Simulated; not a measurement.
A sound run on TaRu (P4/mmm), no spin polarisation (DFT, PBE, all-electron LAPW, scalar-relativistic):

```yaml
crystal:
  lattice:
    - [3.053, 0.0, 0.0]
    - [0.0, 3.053, 0.0]
    - [0.0, 0.0, 3.389]
  atoms:
    - { symbol: Ta, position: [0.5, 0.5, 0.5] }
    - { symbol: Ru, position: [0.0, 0.0, 0.0] }
kpoints:
  mp_grid: { grid: [11, 11, 10] }
scf:
  occupations: { method: fermi_dirac, width: 0.1 }
  lower_state_search: "off"
hamiltonian:
  xc: pbe
  pseudopotentials: { kind: all_electron, lapw: { basis_error: 0.001 } }
output:
  forces: true
  stress: true
  eigenvalues: false
  populations: true
  dos: { projected: true, de: 0.1, e_range: [-8, 5] }
```

It converged in 12 iterations. The run has no spin polarisation. Pressure 3.50 GPa.

The input is then changed, output keys apart:

```diff
+  algorithm: direct_min
+  hubbard: { sites: [{ species: Ru, l: d, u_eff: 4.0 }], double_counting: amf }
```

**Question.** What does the program do with it?

**Answer.** Self-consistency was reached. Free energy -547865.0807 eV against -547864.9266 eV (not comparable, since the functional, the files or the filling changed), cell moment 0.00 μB, pressure 4.66 GPa.
```
settings of this run that can trade accuracy for cost: output.eigenvalues: false. Do not mix this run's numbers with those of runs without the same settings; the input reference describes each key
Ta: projections on atomic orbitals take those of the free atom 1s2 2s2 2p6 3s2 3p6 3d10 4s2 4p6 4d10 4f14 5s2 5p6 5d3 6s2, of charge +0.00 (hamiltonian.pseudopotentials.projection_atoms)
Ru: projections on atomic orbitals take those of the free atom 1s2 2s2 2p6 3s2 3p6 3d10 4s2 4p6 4d7 5s1, of charge +0.00 (hamiltonian.pseudopotentials.projection_atoms)
LAPW: plane waves up to 8.488 Å⁻¹, error target 1.0e-3 eV per atom; small_component_spin mean_spin; Ru in spheres of 1.339 Å, 26 of its electrons in bands, Dirac shells []; Ta in spheres of 1.405 Å, 43 of its electrons in bands, Dirac shells [] (how accurate: hamiltonian.pseudopotentials.lapw.basis_error, Limitations)
Engine: dft
Pseudopotentials: kind: all_electron
Pseudopotential: Ta, LAPW, valence charge 43, lapw/all_electron/scalar/gaussian/Ta, Koelling and Harmon's equation, gaussian nucleus
Pseudopotential: Ru, LAPW, valence charge 26, lapw/all_electron/scalar/gaussian/Ru, Koelling and Harmon's equation, gaussian nucleus
Functional definition: PBE
  parameter kappa = 0.804
  parameter beta = 0.06672455060314922
  exchange = pbe_x(kappa = kappa, mu = beta*pi^2/3)
  correlation = pbe_c(beta = beta)
Crystal: 2 atoms, lattice volume = 31.588 Å³
Basis set: ecut = 274.51454254926375 eV, 329 PW (Γ), exchange–correlation at level 2
Bands: 42, of which v1, the nominal top of the filled ones, is band 35 counted from 1 (34 counted from 0)
Symmetry: 16 space group operations
Space group: P4/mmm (ITA 123), of the structure as read, at distance tolerance 3.2e-5 Å
k-points: 126 of 1210
Non-local potential: Ta, projectors of the file, none
[...]
  Σ components = -547865.080660   (vs F -547865.080660, Δ=0.00e0)
  Basis errors (estimates in eV, not in F): energy 2.7e-4 per atom: plane waves 2.1e-4 (1.1e-4 summed), levels above the bands 1.7e-41, relativity 6.4e-8, radial functions 5.1e-5, core shells 9.7e-7; eigenvalues (radial functions only) 4.4e-6; not estimated: angular momenta, meshes, grids; target (lapw.basis_error) 1.0e-3; muffin-tin radii Ru 1.339 Å, Ta 1.405 Å
DFT+U double counting: amf (around mean field; hamiltonian.hubbard.double_counting)
--- Forces (eV/Å), atoms counted from 1 ---
  atom   1  Ta     0.00000000     0.00000000     0.00000000
  atom   2  Ru    -0.00000000     0.00000000     0.00000000
  max |Σ_I F_I| component: 2.37e-30 eV/Å
--- Stress (GPa, compression-positive) ---
        4.970535       0.000000       0.000000
        0.000000       4.970535       0.000000
        0.000000       0.000000       4.030558
  P = ⅓ Tr σ = 4.6572 GPa (46.572 kbar)
Occupation matrices written to <dir>
--- Löwdin populations: 2 sites ---
  site symbol       q [e]
     0     Ta     72.7325
     1     Ru     44.0507
  spilling = 0.001853 (of n_electrons = 117.000000)
settings of this run that can trade accuracy for cost: output.eigenvalues: false. Do not mix this run's numbers with those of runs without the same settings; the input reference describes each key
```

Time and hardware: of two timed runs behind this (inputs of 2 atoms), the shorter took 67 s of wall time and the longer 3.3 min, on one thread of Arm Neoverse V1. Launch command: `dft run input.yaml --threads 1 --pin off --max-ram 3072MiB --backend cpu --events-out ev --progress --plain --runs-dir out`. The hosts were shared, so the times are rough. The program was a development build.
